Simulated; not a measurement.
Input of a run:

The input input.yaml:

```yaml
crystal:
  lattice:
    - [3.882356, 0.0, 0.0]
    - [0.0, 3.882356, 0.0]
    - [0.0, 0.0, 3.882356]
  atoms:
    - { symbol: Te, position: [0.502593, 0.50426, 0.498064] }
    - { symbol: In, position: [0.001359, 0.009914, 0.007565] }
hamiltonian:
  xc: pbe
  pseudopotentials: { kind: paw }
kpoints:
  mp_grid: { grid: [7, 7, 7] }
scf:
  occupations: { method: fermi_dirac, width: 0.05 }
output:
  forces: true
  stress: true
  eigenvalues: true
```

Potentials or basis: built-in PAW.

Launch:

```bash
$ dft run input.yaml --threads 2 --pin off --max-ram 5120MiB --backend cpu --events-out ev --progress --plain --runs-dir out
```

Task: What does it give for the band gap on the k mesh?

Result: None (metal or under the smearing width).

Task: Estimate the pressure.

Result: 0.1 GPa.

Spin-orbit coupling is left out, which matters for the levels of Te.

The PBE single point behind this (2 atoms in its input) took 12 s (wall time) on 2 threads of AMD EPYC (Zen 3), with a peak memory of 0.51 GiB. The host was shared, so the time is rough. The program was a development build.
